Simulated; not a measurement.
**Convergence of NaTiS2**

```
Na Ti S
1.0
     1.73450    1.00141    6.86000
    -1.73450    1.00141    6.86000
     0.00000   -2.00283    6.86000
Na Ti S
1 1 2
Cartesian
  0.0000 0.0000 10.2900
  0.0000 0.0000 0.0000
  0.0000 0.0000 5.6389
  0.0000 0.0000 14.9411
```

Atoms are numbered in the order listed.

The geometry is COD entry 1538532, unchecked; take it as a test cell.

Spin polarisation is left out, and whether a magnetic state lies lower isn't shown here.

Level of theory: DFT, PBE, PAW with the program's default frozen-core files, scalar-relativistic.

The runs use a Γ-centred 11×11×11 k mesh, Fermi–Dirac smearing of 0.08 eV, cutoff 420 eV, no spin polarisation. One setting is then changed at a time.

| k mesh | free energy less the base's (meV/atom) | P (GPa) | force S3 z (eV/Å) |
| --- | --- | --- | --- |
| 11×11×11 (base) | 0.0 | 11.87 | -3.296 |
| 3×3×3 | ? | 12.16 | -3.278 |
| 6×6×6 | -2.0 | 11.88 | ? |
| 8×8×8 | -0.3 | 11.86 | -3.276 |
| 15×15×15 | 0.3 | 11.88 | -3.294 |

Question: Fill in "force S3 z (eV/Å)" for the row "6×6×6".

Answer: -3.235.

Question: What belongs in the row "3×3×3", column "free energy less the base's (meV/atom)"?

Answer: 2.3.

Cost: 5 timed runs behind this (inputs of 4 atoms) took 2.9 to 48 s of wall time each (median 6.2 s), on one thread of Arm Neoverse V1 or Intel Xeon at 2.7 GHz. Launch command of the longest: `dft run input.yaml --threads 1 --pin off --max-ram 3072MiB --backend cpu --events-out ev --progress --plain --runs-dir out`. The hosts were shared, so the times are rough. The program was a development build.
